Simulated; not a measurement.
# SrNbO3: equation of state with LDA

The system is SrNbO3.

```
Nb Sr O
1.0
     4.06969    0.00000    0.00000
     0.00000    4.06969    0.00000
     0.00000    0.00000    4.06969
Nb Sr O
1 1 3
Cartesian
  0.0000 0.0000 0.0000
  2.0348 2.0348 2.0348
  2.0348 0.0000 0.0000
  0.0000 0.0000 2.0348
  0.0000 2.0348 0.0000
```

The cell comes from a database or a generator and needn't be the stable form of this composition.

| Item | Value |
| --- | --- |
| Program | unnamed code |
| Task | equation of state |
| Functional | LDA |
| Potentials or basis | all-electron LAPW, scalar-relativistic |
| Basis error allowed | 0.002 eV/atom |
| k mesh | 7 × 7 × 7 |
| Occupations | fermi-dirac, width 0.05 eV |
| Spin | no spin polarisation |

| Quantity | Value |
| --- | --- |
| Equilibrium volume | 12.65 Å³/atom (rough: see the caveat) |
| Bulk modulus | 204 GPa (rough) |

Energy against volume, from the lowest point:
| volume (Å³/atom) | energy (meV/atom) |
| --- | --- |
| 12.672 | 0.00 |
| 12.942 | 3.96 |
| 13.211 | 14.37 |
| 13.481 | 30.54 |
| 13.750 | 51.82 |
| 14.020 | 77.67 |
| 14.290 | 107.58 |

All runs of the series together: 80 s on 4 threads of Intel(R) Xeon(R) Processor @ 2.70GHz (shared host).

Caveat: the minimum lies near or beyond the end of the volumes run.
